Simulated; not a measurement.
# TiPt3 (Pm-3m): further runs, part 2 of 2

The steps go on from the part before.

## 4. Elastic constants, PBEsol

input.yaml

```yaml
crystal:
  lattice:
    - [3.897, 0.0, 0.0]
    - [0.0, 3.897, 0.0]
    - [0.0, 0.0, 3.897]
  atoms:
    - { symbol: Pt, position: [0.5, 0.5, 0.0] }
    - { symbol: Pt, position: [0.5, 0.0, 0.5] }
    - { symbol: Pt, position: [0.0, 0.5, 0.5] }
    - { symbol: Ti, position: [0.0, 0.0, 0.0] }
hamiltonian:
  xc: pbesol
  pseudopotentials: { kind: paw }
kpoints:
  mp_grid: { grid: [6, 6, 6] }
scf:
  occupations: { method: fermi_dirac, width: 0.05 }
output:
  forces: true
  stress: true
elastic:
  mode: relaxed_ion
  stencil: two_point
```

Potentials or basis: built-in PAW.

Run with:

```
dft run input.yaml --threads 2 --pin off --max-ram 5632MiB --backend cpu --events-out ev --progress --plain --runs-dir out
```

What it wrote:

```text
Warning: RAYON_NUM_THREADS=2 ignored (pool sized by the plan → 2); use --threads N
Engine: dft, aarch64-unknown-linux-gnu
Pseudopotentials: kind: paw
Pseudopotential: Pt, paw, valence charge 18, recommended cutoff 420 eV (normal), Pt.paw
Pseudopotential: Ti, paw, valence charge 12, recommended cutoff 420 eV (normal), Ti.paw
Functional definition: PBEsol
  exchange = pbesol_x
  correlation = pbesol_c
Crystal: 4 atoms, lattice volume = 59.182 Å³
Basis set: ecut = 420 eV, 1189 PW (Γ), exchange–correlation on 54×54×54 points (8 copies of the dense FFT grid, shifted against one another)
Bands: 40, of which v1, the nominal top of the filled ones, is band 33 counted from 1 (32 counted from 0)
Symmetry: 48 space group operations
Space group: Pm-3m (ITA 221), of the structure as read, at distance tolerance 3.9e-5 Å
k-points: 20 of 216
Non-local potential: Pt, projectors of the file, l = 0: 3, l = 1: 2, l = 2: 2, l = 3: 1
Non-local potential: Ti, projectors of the file, l = 0: 3, l = 1: 2, l = 2: 3, l = 3: 1
PAW form: soft (Blöchl's): semilocal exchange-correlation on the pseudo side does not see the compensation charge
PAW frozen core: Pt, regenerated for the run's functional, and the local potential with it (the file was generated under x = pbe(κ = 0.804, μ = 0.2195149727645171), c = pbe(β = 0.06672455060314922))
PAW frozen core: Ti, regenerated for the run's functional, and the local potential with it (the file was generated under x = pbe(κ = 0.804, μ = 0.2195149727645171), c = pbe(β = 0.06672455060314922))
PAW one-centre angular grid: Pt, 590 points (default); XC on 64 Gauss nodes
PAW one-centre angular grid: Ti, 590 points (default); XC on 64 Gauss nodes
Initial density: superposition of atomic densities (neutral atoms: chi_scale 0, normalization atom), corrected by the library's trained network
Initial wavefunctions: pseudopotential atomic-orbital guess
Functional: x = pbesol(κ = 0.804, μ = 0.12345679012345678), c = pbesol(β = 0.046)
SCF iter   1: F=—  HF=-39628.918469 eV  |F-HF|=—  |Δ(HF+E_count)|=         —  Δρ=1.66e-2  dr2=2.32e-1  ethr=1.77e-3  ⟨swp⟩=5.5  Hψ=2571  notcnv=0
preconditioner: auto → Resta (q_TF=auto, 2.778 Å⁻¹)  ε∞=21.7  [insulator: Δε(μ)=0.227 eV  Ē_g=6.188 eV  σ=0.050 eV  W_gap=0.61  n_scr=18 (ndim 8)  ℏωp=28.1 eV  f_vac=0.000  D(μ)=0.99/eV (n_scr^D=6)  ε∞_Penn≈21.7]
SCF iter   2: F=—  HF=-39628.900980 eV  |F-HF|=—  |Δ(HF+E_count)|=   1.75e-2  Δρ=9.16e-3  dr2=7.73e-2  ethr=3.52e-4  ⟨swp⟩=2.0  Hψ=1078  notcnv=0  defer=3
SCF iter   3: F=—  HF=-39628.892171 eV  |F-HF|=—  |Δ(HF+E_count)|=   8.81e-3  Δρ=1.01e-3  dr2=3.16e-4  ethr=1.17e-4  ⟨swp⟩=2.0  Hψ=943  notcnv=0  defer=3
SCF iter   4: F=—  HF=-39628.892239 eV  |F-HF|=—  |Δ(HF+E_count)|=   6.77e-5  Δρ=2.69e-4  dr2=6.65e-5  ethr=4.79e-7  ⟨swp⟩=2.0  Hψ=1201  notcnv=0  defer=3
SCF iter   5: F=—  HF=-39628.892212 eV  |F-HF|=—  |Δ(HF+E_count)|=   2.67e-5  Δρ=6.92e-5  dr2=4.39e-6  ethr=1.01e-7  ⟨swp⟩=1.1  Hψ=800  notcnv=0  defer=3
SCF iter   6: F=—  HF=-39628.892219 eV  |F-HF|=—  |Δ(HF+E_count)|=   6.32e-6  Δρ=8.34e-6  dr2=3.93e-8  ethr=6.65e-9  ⟨swp⟩=1.1  Hψ=802  notcnv=0  defer=3
SCF iter   7: F=—  HF=-39628.892219 eV  |F-HF|=—  |Δ(HF+E_count)|=   2.87e-9  Δρ=1.23e-6  dr2=1.35e-9  ethr=5.95e-11  ⟨swp⟩=2.0  Hψ=969  notcnv=0  defer=3
SCF iter   8: F=—  HF=-39628.892219 eV  |F-HF|=—  |Δ(HF+E_count)|=  1.38e-10  Δρ=2.98e-7  dr2=6.67e-11  ethr=2.05e-12  ⟨swp⟩=2.0  Hψ=1102  notcnv=0  defer=3
SCF iter   9: F=—  HF=-39628.892219 eV  |F-HF|=—  |Δ(HF+E_count)|=  1.46e-11  Δρ=6.67e-8  dr2=2.45e-12  ethr=1.01e-13 (applied; sched 1.00e-12)  ⟨swp⟩=2.0  Hψ=1204  notcnv=0  defer=3
SCF iter  10: F=-39628.892219 eV  HF=-39628.892219 eV  |F-HF|=0.00e0  |Δ(HF+E_count)|=  7.28e-12  Δρ=9.77e-9  dr2=4.27e-14  ethr=1.00e-12  ⟨swp⟩=3.0  Hψ=3200  notcnv=0
SCF 1 converged in 10 iterations: F = -39628.892219 eV  dr2 = 4.27e-14
Crystal: 4 atoms, lattice volume = 59.064 Å³
[... 52 lines left out ...]
Internal energy: -39628.878822 eV  (E = F + TS)
E sigma→0 (E₀):  -39628.885520 eV
Entropy (-TS):   -0.013396 eV (-3.349 meV/atom)
Fermi energy:    22.461738 eV
--- Per-component energies (eV) ---
  E_band       = -538.323528
  E_kinetic    = 2189.494423
  E_local      = -5222.457514  (includes V_loc(G=0)·N_el)
  E_nonlocal   = 612.981328
  E_hartree    = 1978.827379
  E_xc         = -881.713798
  E_vxc        = -1034.011425  (∫ρ·V_xc dr)
  E_paw        = -28969.978216  (= ΣΔE_a)
  E_vpaw       = -1041.985746  (= ΣTr[D̂ρ^β])
  E_aug_tail   = 0.000646  (compensation charges beyond the density's cutoff)
  E_ewald      = -9337.033399
  E_core_change = 1.000328  (= ΣΔE_core)
  E_smearing   = -0.013396  (= −TS)
  E_closure    = -0.000000  (closes the sum)
  Σ components = -39628.892219   (vs F -39628.892219, Δ=0.00e0)
--- Forces (eV/Å), atoms counted from 1 ---
  atom   1  Pt     0.00000000     0.00000000    -0.00000000
  atom   2  Pt     0.00000000    -0.00000000    -0.00000000
  atom   3  Pt     0.00000000    -0.00000000    -0.00000000
  atom   4  Ti    -0.00000000    -0.00000000    -0.00000000
  max |Σ_I F_I| component: 7.49e-29 eV/Å
--- Stress (GPa, compression-positive) ---
        0.422661       0.000000       0.000000
        0.000000       0.422661       0.000000
        0.000000       0.000000       0.422661
  P = ⅓ Tr σ = 0.4227 GPa (4.227 kbar)
--- Band table (eV; the first three rows and the last of 20) ---
  k-point 0: bands = ["-76.6904", "-76.6539", "-76.6539", "-35.4861", "-31.0334", "-31.0334", "-31.0334", "-30.8391", "-30.8391", "-30.8391", "-30.6852", "-30.6852", "-30.6852", "-11.8151", "-11.8151", "-11.8151", "12.1415", "14.9612", "15.3340", "15.3340", "15.6374", "15.6374", "15.6374", "18.7857", "18.7857", "18.7857", "20.7380", "20.7380", "21.9138", "22.4725", "22.4725", "22.4725", "23.8353", "23.8353", "23.9689", "23.9689", "23.9689", "24.4885", "24.4885", "24.4885"]
  k-point 1: bands = ["-76.6882", "-76.6560", "-76.6539", "-35.4868", "-31.0204", "-31.0204", "-31.0112", "-30.8428", "-30.8428", "-30.8400", "-30.7084", "-30.6946", "-30.6946", "-11.8231", "-11.8166", "-11.8166", "12.5085", "15.1900", "15.4631", "15.6393", "15.7707", "15.8658", "15.8658", "18.5666", "18.8918", "18.8918", "20.4223", "20.7811", "21.1924", "21.1924", "21.5744", "22.3236", "22.4735", "23.4714", "23.4714", "23.6680", "23.7522", "24.4795", "26.0663", "26.0663"]
  k-point 2: bands = ["-76.6827", "-76.6616", "-76.6538", "-35.4880", "-30.9893", "-30.9893", "-30.9512", "-30.8549", "-30.8549", "-30.8419", "-30.7704", "-30.7141", "-30.7141", "-11.8391", "-11.8196", "-11.8196", "13.5006", "15.6104", "15.8006", "16.1151", "16.4358", "16.5292", "16.5292", "18.0561", "18.8649", "18.8649", "19.5963", "19.8191", "19.8191", "20.0837", "20.4949", "21.0215", "22.4754", "22.6545", "22.6545", "23.1868", "23.3517", "24.4637", "28.3150", "28.3150"]
  k-point 19: bands = ["-76.6659", "-76.6659", "-76.6659", "-35.4838", "-31.1202", "-31.0155", "-31.0155", "-31.0155", "-30.7207", "-30.7207", "-30.7207", "-30.6850", "-30.6850", "-11.8271", "-11.8271", "-11.8271", "14.9044", "14.9044", "14.9044", "15.3638", "17.9031", "17.9031", "17.9031", "18.7550", "18.7550", "18.7550", "19.3703", "19.3703", "21.3803", "21.6947", "21.6947", "21.6947", "21.9785", "21.9785", "21.9785", "23.6450", "23.6450", "23.6450", "23.9830", "23.9830"]
--- Elastic constants: 2 strain directions × 2 members + reference (group order 48) ---
  dense FFT box of the reference and of every strained cell: 27×27×27
  strains applied: 11, 23; error gains: componentwise 1.00 (the most a stress slope's error grows in a printed constant), spectral 1.73 (1 for all six strains in a standard setting)
  C = ∂σ_k/∂η_j (tension-positive GPa; Voigt order 11 22 33 23 13 12):
       363.270    221.280    221.280     -0.000     -0.000     -0.000
       221.280    363.270    221.280     -0.000     -0.000     -0.000
       221.280    221.280    363.270     -0.000     -0.000     -0.000
         0.000     -0.000     -0.000    160.680      0.000      0.000
         0.000      0.000     -0.000     -0.000    160.680      0.000
         0.000     -0.000      0.000      0.000      0.000    160.680
  reference stress σ⁰ (GPa):     -0.423     -0.423     -0.423     -0.000     -0.000     -0.000
  C* (energy form; C + prestress term) asymmetry max|C*_kj − C*_jk| = 5.684e-14 GPa — a small one proves nothing (zero by symmetry where the batch's group is 432, −43m or m−3m); a large one is finite-difference/SCF noise where every solve meets its electron count
  moduli (Voigt/Reuss/Hill, GPa): K = 268.61/268.61/268.61   G = 124.81/106.74/115.77   E = 303.69   ν = 0.312
  mechanically stable: yes (min eigenvalue of sym C = 141.99 GPa)
  strain η (Voigt 11):  stress-route row diagonal C_11 = 363.27 GPa, energy-path curvature d²(F+E_count+ΔE)/dδ²/Ω₀ = 363.14 GPa
         δ    σ_11 (GPa)             F (eV)   n_scf  n_hpsi   n_pw
    -2.000e-3      -1.1535      -39628.8916224       9   26126   1189   relax 0 steps, max|allowed force component| 2.20e-29 eV/Å
     2.000e-3       0.2996      -39628.8922564       7   21749   1189   relax 0 steps, max|allowed force component| 6.63e-29 eV/Å
  strain η (Voigt 23):  stress-route row diagonal C_44 = 160.68 GPa, energy-path curvature d²(F+E_count+ΔE)/dδ²/Ω₀ = 160.84 GPa
         δ    σ_23 (GPa)             F (eV)   n_scf  n_hpsi   n_pw
    -2.000e-3      -0.3214      -39628.8920845       8   32897   1189   relax 0 steps, max|allowed force component| 8.46e-29 eV/Å
     2.000e-3       0.3214      -39628.8920845       6   26152   1189   relax 0 steps, max|allowed force component| 3.41e-28 eV/Å
```

elastic_members.tsv:

```text
# convention: tension-positive GPa; Voigt order 11 22 33 23 13 12; engineering shear strains; stresses and constants hold the Pulay correction, whose part of sigma0, of c and of each member's stress the lines and columns named pulay_correction_..._gpa give (of c_energy it is that of c and, on the columns of strains 1 to 3, that of sigma0; of a layer's constants it is that of c in the plane, times a tenth of its plane spacing in ang); where a line pulay_correction_withheld stands none holds it
[... 10 lines left out ...]
3	2.0000000000e-3	-4.2264363608e-1	-4.2562082744e-1	-4.2562082744e-1	3.2135908079e-1	1.2507000388e-15	2.2234667357e-15	-3.9628892085e4	-3.9628885385e4	6	26152	1189	0	3.4078791106e-28	0.0000000000e0	-5.6829771323e-2	-5.7084513335e-2	-5.7084513335e-2	2.7155060314e-4	-1.6963704954e-20	-3.3927409908e-20	-7.1363290761e-6	0.0000000000e0
```

It took 12 s on 2 threads of Arm Neoverse V2, shared host; peak memory 0.42 GiB.

What came out:

```yaml
Free_energy: -39628.8922 eV
Pressure: 0.4 GPa
Band_gap_on_the_k_mesh: none (metal or under the smearing width)
Elastic_constants_C11_C12_C44: 363, 221, 161 GPa
Voigt_bulk_modulus: 269 GPa
```

Levels at points of the mesh, in eV from the Fermi level:
```
              k point  band 30  band 31  band 32  band 33  band 34  band 35  band 36  band 37
   (0.00, 0.00, 0.00)     0.01     0.01     0.01     1.37     1.37     1.51     1.51     1.51
  (0.00, 0.00, -0.50)    -2.72    -2.65    -1.41    -0.24    -0.24     0.01     0.42     0.74
 (0.00, -0.50, -0.50)    -3.17    -2.52    -2.33    -2.31     0.18     0.18     0.33     1.46
(-0.50, -0.50, -0.50)    -0.77    -0.77    -0.77    -0.48    -0.48    -0.48     1.18     1.18
```

Elastic tensor in Voigt notation (GPa, in the Cartesian axes of the cell as first typed):
```
363 221 221   0   0   0
221 363 221   0   0   0
221 221 363   0   0   0
  0   0   0 161   0   0
  0   0   0   0 161   0
  0   0   0   0   0 161
```

Caveat: elastic constants of metals need much finer meshes, so these are rough; the PAW data sets come from PBE, with cores solved anew for the run's functional, which leaves a small shift of forces and pressure. Spin-orbit coupling is left out, which matters for the levels of Pt.

## 5. The runs side by side

```tsv
task	spin	k mesh	points for each segment of the path	atoms under strain	gap on the mesh (eV)	pressure (GPa)
band structure	SOC, no magnetisation	7 × 7 × 7	14	-	none	0.1
phonons	off	6 × 6 × 6	-	-	none	-
elastic constants	off	6 × 6 × 6	-	relaxed	none	0.4
```

Alike in all rows: level PBEsol; potentials or basis built-in PAW; cell as given; cutoff (eV) 420; smearing fermi-dirac 0.05 eV.

Caveats: the PAW data sets come from PBE, with cores solved anew for the run's functional, which leaves a small shift of forces and pressure; elastic constants of metals need much finer meshes, so these are rough (some runs).

Total energies depend on the potentials used, so only differences within one code and one set of settings carry meaning.
